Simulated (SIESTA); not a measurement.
## SnO2 (Cassiterite) in SIESTA: the effect of basis

SnO2 (Cassiterite):

```
Sn O
1.0
     4.73800    0.00000    0.00000
     0.00000    4.73800    0.00000
     0.00000    0.00000    3.18650
Sn O
2 4
Direct
  0.50000 0.50000 0.50000
  0.00000 0.00000 0.00000
  0.80710 0.19290 0.50000
  0.69290 0.69290 0.00000
  0.19290 0.80710 0.50000
  0.30710 0.30710 0.00000
```

Alike in all runs:

- Program: SIESTA 5.4.2
- Task: single point
- Functional: PBE
- Potentials or basis: PseudoDojo 0.4 standard (PBE files)
- Grid cutoff: 800 Ry
- Energy shift: 0.003 Ry
- k mesh: 4 × 4 × 6
- Occupations: fermi-dirac, width 0.05 eV
- Spin: no spin polarisation

```csv
basis,gap on the mesh (eV),pressure (GPa),largest force (eV/Å)
SZ,?,?,?
SZP,0.90,22.4,0.32
DZ,0.92,18.0,0.41
DZP,1.02,17.7,0.29
DZDP,1.06,17.2,0.35
TZP,1.07,16.1,0.26
TZDP,1.11,16.0,0.31
```

**Question.** What does the run with basis SZ give?

**Answer.** gap on the mesh 0.31 eV; pressure 28.2 GPa; largest force 0.53 eV/Å.

Caveats: spin-orbit coupling is left out, which moves the levels of the heavy elements; the basis of atomic orbitals isn't converged, which shifts pressures, moduli and gaps; the basis has no polarisation orbitals (some runs); the pressure on the cell as given is tens of GPa (some runs).

Run times: 7 timed runs behind this (PBE single point; inputs of 6 atoms) took 28 s to 6.2 min of wall time each (median 2.7 min), on one thread of Arm Neoverse V1. Launch command of the longest: `siesta < SnO2.fdf > SnO2.out 2>&1`. The hosts were shared with other jobs.
